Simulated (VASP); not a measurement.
# SnS (Pnma) in VASP: settings compared, part 2 of 3

VASP 6.6.1. The steps go on from the part before.

### 3 Band structure, TB-mBJ

POSCAR reads:

```
SnS                                     
1.0
   11.1022354472      0.0000000000      0.0000000000
    0.0000000000      3.9856078082     -0.0000000000
    0.0000000000      0.0000000000      4.2298583235
  Sn              S             
     4     4
Direct
     0.1185163126585520    0.2500000000000000    0.1099910988655009
     0.3814836873414479    0.7500000000000000    0.6099910988655010
     0.6185163126585520    0.2500000000000000    0.3900089011344991
     0.8814836873414480    0.7500000000000000    0.8900089011344990
     0.8532534970086473    0.2500000000000000    0.4743740982827416
     0.6467465029913527    0.7500000000000000    0.9743740982827416
     0.3532534970086472    0.2500000000000000    0.0256259017172584
     0.1467465029913527    0.7500000000000000    0.5256259017172584
```

INCAR.step1 reads:

```
PREC     = Accurate       # precision mode
ENCUT    = 520            # plane-wave cutoff, eV
EDIFF    = 1E-5           # SCF threshold, eV
ISMEAR   = 0              # smearing method
SIGMA    = 0.03           # smearing width, eV
LREAL    = False          # projectors in reciprocal space
LASPH    = True           # aspherical terms in the spheres
NELM     = 80             # most SCF steps
ALGO     = Normal         # electronic algorithm
ISIF     = 2              # what is computed and relaxed
LWAVE    = True           # write WAVECAR
LCHARG   = False          # write CHGCAR
NBANDS   = 50             # bands
KPAR     = 2            
GGA      = PE             # functional
```

INCAR.step2 reads:

```
PREC     = Accurate       # precision mode
ENCUT    = 520            # plane-wave cutoff, eV
EDIFF    = 1E-7           # SCF threshold, eV
ISMEAR   = 0              # smearing method
SIGMA    = 0.03           # smearing width, eV
LREAL    = False          # projectors in reciprocal space
LASPH    = True           # aspherical terms in the spheres
NELM     = 80             # most SCF steps
ALGO     = Normal         # electronic algorithm
ISIF     = 2              # what is computed and relaxed
LWAVE    = False          # write WAVECAR
LCHARG   = False          # write CHGCAR
METAGGA  = MBJ            # meta-GGA
NBANDS   = 50             # bands
KPAR     = 2            
ISTART   = 1
```

KPOINTS reads:

```
regular mesh
0
Gamma
  4 8 6
```

KPOINTS_OPT is that of step 2.

Potentials or basis: VASP PAW PBE potentials, release 64 (Sn_d, S).

The run is started by

```sh
$ cat potpaw_PBE.64/Sn_d/POTCAR potpaw_PBE.64/S/POTCAR > POTCAR
$ cp INCAR.step1 INCAR
$ mpirun -np 2 vasp_std > vasp.out
$ cp INCAR.step2 INCAR
$ mpirun -np 2 vasp_std > vasp.out
```

Wall time 22 min (2 MPI ranks of Intel Xeon Platinum 8488C (Sapphire Rapids), shared host); peak memory 0.8 GiB.

Results (log left out):

| Quantity | Value |
| --- | --- |
| Band gap on the k mesh | 1.06 eV, indirect (least direct gap 1.54 eV) |
| Band gap along the path | 0.94 eV, indirect (least direct gap 1.18 eV) |

Levels at the corners of the path, in eV from the valence-band top:
```
point  band 38  band 39  band 40  band 41  band 42  band 43
    Γ    -1.50    -1.14    -0.96     0.96     3.31     3.34
    X    -1.13    -1.00    -1.00     1.38     1.38     1.88
    X    -1.13    -1.00    -1.00     1.38     1.38     1.88
    S    -2.80    -1.87    -1.87     2.87     2.87     3.04
    S    -2.80    -1.87    -1.87     2.87     2.87     3.04
    Y    -1.10    -0.13    -0.13     1.66     1.66     1.99
    Y    -1.10    -0.13    -0.13     1.66     1.66     1.99
    Γ    -1.50    -1.14    -0.96     0.96     3.31     3.34
    Γ    -1.50    -1.14    -0.96     0.96     3.31     3.34
    Z    -2.71    -1.01    -1.01     2.78     2.78     3.08
    Z    -2.71    -1.01    -1.01     2.78     2.78     3.08
    U    -1.15    -1.15    -1.15     1.77     1.77     1.77
    U    -1.15    -1.15    -1.15     1.77     1.77     1.77
    R    -2.08    -2.08    -2.08     2.73     2.73     2.73
    R    -2.08    -2.08    -2.08     2.73     2.73     2.73
    T    -0.98    -0.10    -0.10     1.56     1.56     2.03
    T    -0.98    -0.10    -0.10     1.56     1.56     2.03
    Z    -2.71    -1.01    -1.01     2.78     2.78     3.08
    Y    -1.10    -0.13    -0.13     1.66     1.66     1.99
    T    -0.98    -0.10    -0.10     1.56     1.56     2.03
    U    -1.15    -1.15    -1.15     1.77     1.77     1.77
    X    -1.13    -1.00    -1.00     1.38     1.38     1.88
    S    -2.80    -1.87    -1.87     2.87     2.87     3.04
    R    -2.08    -2.08    -2.08     2.73     2.73     2.73
```

Caveat: spin-orbit coupling is left out, which moves the levels of the heavy elements; the mesh misses the band edges, which the band path finds closer together.

### 4 Dielectric tensor, PBE

INCAR reads:

```
SYSTEM = SnS
ALGO     = Normal         ! electronic algorithm
EDIFF    = 1E-8           ! SCF threshold, eV
ENCUT    = 520            ! plane-wave cutoff, eV
GGA      = PE             ! functional
ISIF     = 2              ! what is computed and relaxed
ISMEAR   = 0              ! smearing method
KPAR     = 2            
LASPH    = .True.         ! aspherical terms in the spheres
LCHARG   = .False.        ! write CHGCAR
LEPSILON = .True.         ! dielectric tensor by DFPT
LREAL    = .False.        ! projectors in reciprocal space
LWAVE    = .False.        ! write WAVECAR
NELM     = 80             ! most SCF steps
PREC     = Accurate       ! precision mode
SIGMA    = 0.03           ! smearing width, eV
```

KPOINTS reads:

```
k-points
0
Monkhorst
  4 10 8
  0 0 0
```

POSCAR is that of step 3.

Potentials or basis: VASP PAW PBE potentials, release 64 (Sn_d, S).

The run is started by

```sh
$ cat potpaw_PBE.64/Sn_d/POTCAR potpaw_PBE.64/S/POTCAR > POTCAR
$ mpirun -np 2 vasp_std > vasp.out
```

OUTCAR:

```text
SYSTEM = SnS
   EDIFF = 1E-8
   ENCUT = 520
   GGA = PE
   ISIF = 2
   ISMEAR = 0
   LASPH = .True.
   LEPSILON = .True.
   LREAL = .False.
   NELM = 80
   PREC = Accurate

 ion  position               nearest neighbor table
   1  0.119  0.250  0.110-   7 2.63   8 2.68   8 2.68   8 3.19   8 3.19   4 3.43   4 3.43
   2  0.381  0.750  0.610-   8 2.63   7 2.68   7 2.68   7 3.19   7 3.19   3 3.43   3 3.43
   3  0.619  0.250  0.390-   5 2.63   6 2.68   6 2.68   6 3.19   6 3.19   2 3.43   2 3.43
   4  0.881  0.750  0.890-   6 2.63   5 2.68   5 2.68   5 3.19   5 3.19   1 3.43   1 3.43
   5  0.853  0.250  0.474-   3 2.63   4 2.68   4 2.68   4 3.19   4 3.19
   6  0.647  0.750  0.974-   4 2.63   3 2.68   3 2.68   3 3.19   3 3.19
   7  0.353  0.250  0.026-   1 2.63   2 2.68   2 2.68   2 3.19   2 3.19
   8  0.147  0.750  0.526-   2 2.63   1 2.68   1 2.68   1 3.19   1 3.19

  LATTYP: Found a simple orthorhombic cell.
 ALAT       =     3.9856078082
 B/A-ratio  =     1.0612831285
 C/A-ratio  =     2.7855815177

  Lattice vectors:

 A1 = (   0.0000000000,   3.9856078082,   0.0000000000)
 A2 = (   0.0000000000,   0.0000000000,   4.2298583235)
 A3 = (  11.1022354472,   0.0000000000,   0.0000000000)

Analysis of symmetry for initial positions (statically):
=====================================================================
 Subroutine PRICEL returns:
 Original cell was already a primitive cell.

[... 1488 lines left out ...]
     0.00104  0.00000  0.00000
     0.00000  0.00182  0.00000
     0.00000  0.00000 -0.00414

 MACROSCOPIC STATIC DIELECTRIC TENSOR (including local field effects in DFT)
 ------------------------------------------------------
          15.744798     0.000000     0.000000
           0.000000    19.388006     0.000000
           0.000000    -0.000000    16.699290
 ------------------------------------------------------

 PIEZOELECTRIC TENSOR (including local field effects)  for field in x, y, z        (e  Angst)
          XX          YY          ZZ          XY          YZ          ZX
  --------------------------------------------------------------------------------
  x     0.00000     0.00000     0.00000     0.00000     0.00000     0.00000
  y     0.00000     0.00000     0.00000     0.00000     0.00000     0.00000
  z     0.00000     0.00000     0.00000     0.00000     0.00000     0.00000

 PIEZOELECTRIC TENSOR (including local field effects)  for field in x, y, z        (C/m^2)
          XX          YY          ZZ          XY          YZ          ZX
  --------------------------------------------------------------------------------
  x     0.00000     0.00000     0.00000     0.00000     0.00000     0.00000
  y     0.00000     0.00000     0.00000     0.00000     0.00000     0.00000
  z     0.00000     0.00000     0.00000     0.00000     0.00000     0.00000

 BORN EFFECTIVE CHARGES (including local field effects) (in |e|, cummulative output)
 ---------------------------------------------------------------------------------
 ion    1
    1     3.84701     0.00000     0.14373
    2     0.00000     4.33566     0.00000
    3    -0.55838     0.00000     3.64586
 ion    2
    1     3.84701     0.00000    -0.14373
    2     0.00000     4.33566     0.00000
    3     0.55838     0.00000     3.64586
 ion    3
    1     3.84701     0.00000    -0.14373
    2     0.00000     4.33566     0.00000
    3     0.55838     0.00000     3.64586
 ion    4
    1     3.84701     0.00000     0.14373
    2     0.00000     4.33566     0.00000
    3    -0.55838     0.00000     3.64586
 ion    5
    1    -3.84701     0.00000    -0.63973
    2     0.00000    -4.33566     0.00000
    3    -0.50387     0.00000    -3.64586
 ion    6
    1    -3.84701     0.00000     0.63973
    2     0.00000    -4.33566     0.00000
    3     0.50387     0.00000    -3.64586
 ion    7
    1    -3.84701     0.00000     0.63973
    2     0.00000    -4.33566     0.00000
    3     0.50387     0.00000    -3.64586
 ion    8
    1    -3.84701     0.00000    -0.63973
    2     0.00000    -4.33566     0.00000
    3    -0.50387     0.00000    -3.64586
```

OSZICAR:

```text
N       E                     dE             d eps       ncg     rms          rms(c)
DAV:   1     0.916720111518E+03    0.91672E+03   -0.37228E+04  4128   0.227E+03
DAV:   2     0.128238545542E+03   -0.78848E+03   -0.76502E+03  3856   0.657E+02
DAV:   3    -0.252084359652E+02   -0.15345E+03   -0.14685E+03  4608   0.218E+02
DAV:   4    -0.361426057933E+02   -0.10934E+02   -0.10760E+02  4568   0.583E+01
[... 12 lines left out ...]
RMM:  16    -0.864342821117E+01   -0.21914E-05    0.40589E-06  5742   0.193E-04    0.150E-04
RMM:  17    -0.864342848964E+01   -0.27847E-06    0.50876E-06  4161   0.170E-04    0.321E-05
RMM:  18    -0.864342887214E+01   -0.38250E-06    0.21919E-06  3010   0.163E-04    0.213E-05
RMM:  19    -0.864342825355E+01    0.61860E-06    0.53833E-06  2883   0.162E-04    0.175E-05
RMM:  20    -0.864342887948E+01   -0.62593E-06   -0.35009E-06  2842   0.163E-04    0.353E-06
```

Wall time 25 min (2 MPI ranks of Intel Xeon Platinum 8488C (Sapphire Rapids), shared host); peak memory 1 GiB.

Results:

```
Electronic dielectric tensor (diagonal) : 15.74, 19.39, 16.70
Born charges (mean of the diagonal)     : Sn +3.94; S -3.94 e
```

Electronic dielectric tensor:
```
15.74  0.00  0.00
 0.00 19.39  0.00
 0.00  0.00 16.70
```

Born effective charge tensors (e):
atom 1, Sn
```
 3.85  0.00  0.14
 0.00  4.34  0.00
-0.56  0.00  3.65
```
atom 2, Sn
```
 3.85  0.00 -0.14
 0.00  4.34  0.00
 0.56  0.00  3.65
```
atom 3, Sn
```
 3.85  0.00 -0.14
 0.00  4.34  0.00
 0.56  0.00  3.65
```
atom 4, Sn
```
 3.85  0.00  0.14
 0.00  4.34  0.00
-0.56  0.00  3.65
```
atom 5, S
```
-3.85  0.00 -0.64
 0.00 -4.34  0.00
-0.50  0.00 -3.65
```
atom 6, S
```
-3.85  0.00  0.64
 0.00 -4.34  0.00
 0.50  0.00 -3.65
```
atom 7, S
```
-3.85  0.00  0.64
 0.00 -4.34  0.00
 0.50  0.00 -3.65
```
atom 8, S
```
-3.85  0.00 -0.64
 0.00 -4.34  0.00
-0.50  0.00 -3.65
```

(Continued in part 3 of 3.)
